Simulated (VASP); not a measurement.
# Phonons at the zone centre: a tiny displacement with a loose SCF threshold

Each of these inputs has this fault, where another one for the same material works. The last column compares the two results.

| Material | Functional | What happens |
|---|---|---|
| Ge, Fd-3m (no. 227) | PBE | optical modes off by up to 246.5 cm⁻¹ |
| C, Fd-3m (no. 227) | PBEsol | optical modes off by up to 8.8 cm⁻¹ |
| BN, F-43m (no. 216) | PBEsol | optical modes off by up to 22.8 cm⁻¹ |
| AlNi₃, Pm-3m (no. 221) | PBE | optical modes off by up to 125.0 cm⁻¹ |

The input for Ge that works:

INCAR:
```
SYSTEM = Ge
  PREC = Accurate
  ENCUT = 400
  EDIFF = 1E-7
  ISMEAR = 0
  SIGMA = 0.02
  LREAL = .FALSE.
  LASPH = .TRUE.
  ALGO = Normal
  NELM = 120
  LWAVE = .FALSE.
  LCHARG = .FALSE.
  GGA = PE
  IBRION = 6
  NFREE = 2
  POTIM = 0.015
  NSW = 1
  ISIF = 2
  KPAR = 2
```

KPOINTS:
```
Automatic mesh
0
Gamma
  6 6 6
  0 0 0
```

POSCAR:
```
Ge
1.0
    0.0000000000      2.8802112754      2.8802112754
    2.8802112754      0.0000000000      2.8802112754
    2.8802112754      2.8802112754      0.0000000000
Ge
2
Direct
    0.7500000000      0.7500000000      0.7500000000
    0.5000000000      0.5000000000      0.5000000000
```

Commands:
```
cat potpaw_PBE.64/Ge_d/POTCAR > POTCAR
mpirun -np 2 vasp_std > vasp.out
```

Changes against the working input:
```
- EDIFF = 1e-07
- POTIM = 0.015
+ EDIFF = 0.01
+ POTIM = 0.002
```

The working inputs serve as the yardstick here. Their own meshes and cutoffs needn't be converged.

Time and hardware: 12 timed runs behind this needed 3.8 s to 51 min of wall time each (median 37 s), on 2 to 4 MPI ranks of various AMD EPYC and Intel Xeon processors. Of these: PBEsol relaxation (2 runs, 2 atoms), 2.6 to 2.8 min each on 2 MPI ranks; PBE relaxation (2 runs, 2 to 4 atoms), 3.8 to 51 min each on 2 to 4 MPI ranks. This isn't a like-for-like benchmark. The hosts were shared with other jobs, which can slow a run.
